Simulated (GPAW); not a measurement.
A run of GPAW 26.7.0 is set up as follows.

File run.py:

```python
from ase import Atoms
from ase.dft.bandgap import bandgap
from ase.io import write
from ase.units import GPa
from gpaw import GPAW, PW

atoms = Atoms(['Ca', 'Ca', 'Cl', 'Cl', 'Cl', 'Cl'],
              cell=[[6.40523845, 0.0, 0.0],
                    [0.0, 6.40523845, 0.0],
                    [0.0, 0.0, 4.18432545]],
              scaled_positions=[[0.005716, 0.007929, 0.005529],
                                [0.502134, 0.501337, 0.491565],
                                [0.193799, 0.804943, 0.493057],
                                [0.310534, 0.297519, 0.000574],
                                [0.803593, 0.198696, 0.498674],
                                [0.696577, 0.691757, -0.007738]],
              pbc=True)

calc = GPAW(mode=PW(600),
            xc='PBE',
            kpts={'size': (4, 4, 7), 'gamma': True},
            occupations={'name': 'fermi-dirac', 'width': 0.05},
            nbands=40,
            convergence={'density': 1e-05, 'energy': 1e-05},
            maxiter=150,
            txt='gpaw.txt')
atoms.calc = calc
energy = atoms.get_potential_energy()
forces = atoms.get_forces()
stress = atoms.get_stress()
calc.write('gs.gpw')
write('result.traj', atoms)
print(f'Energy: {energy:.6f} eV')
print('Forces (eV/A):')
print(forces.round(4))
print('Stress (GPa):', (stress / GPa).round(3))
print('Fermi level:', round(calc.get_fermi_level(), 4), 'eV')
print(f'Gap: {bandgap(calc)[0]:.4f} eV, direct: {bandgap(calc, direct=True)[0]:.4f} eV')
```

Potentials or basis: GPAW PAW data sets (gpaw-data 1.2.1), pw.

The run is started by

```sh
$ OMP_NUM_THREADS=1 python run.py
```

Question: What does it give for the pressure?

Answer: 0.8 GPa.

Question: Estimate the largest force.

Answer: 0.324 eV/Å.

Question: Predict the band gap on the k mesh.

Answer: 5.35 eV, direct.

Forces in eV/Å, atoms in the order of the input:
```
Ca  -0.205 -0.180 -0.174
Ca  -0.053  0.038  0.081
Cl   0.063 -0.077  0.123
Cl   0.027  0.079 -0.091
Cl   0.038 -0.030  0.050
Cl   0.130  0.170  0.011
```

Caveat: an odd mesh through Γ misses points on the zone boundary, where band edges often lie.

Cost: the PBE single point behind this (6 atoms in its input) took 3.8 min on one thread of Arm Neoverse V2. The host was shared with other jobs, which can slow a run.
